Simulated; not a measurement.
**MnV: zone-centre modes under pressure**

MnV, Pm-3m, a = 2.838 Å. The structure is a COD entry; whether it is the stable form wasn't checked. The program: PBEsol, PAW, 420 eV, Γ-centred 14×14×14 mesh on 2 atoms, Fermi-Dirac smearing 0.15 eV; no spin polarisation. Cell and atoms are relaxed at each pressure with the symmetry kept; optical modes at Γ by linear response, in cm⁻¹, the highest.

```tsv
P (GPa)	V (Å³/atom)	ω1
0	11.429	257.3
2	11.343	?
6	11.181	268.6
```

Question: Get the mode's Grüneisen parameter γ = −d ln ω/d ln V from the other rows and predict the missing frequency.

Answer: ln(V/V0) = 0.0000, -0.0076, -0.0219; a line through ln(ω/ω0) of the 2 known rows gives ω1: γ = 1.963, predicted 261.2, computed 261.2. The miss is 0.0 %, or 1 % of the shift under pressure, so a constant γ serves at that level. In a metal these frequencies hang on the mesh and smearing.

Spin polarisation was left out, and a magnetic state may lie lower.

Run times: 3 timed runs behind this (PBEsol phonon) needed 38 s of wall time each, on one thread of Arm Neoverse V1. The hosts were shared with other jobs. The program was a development build.
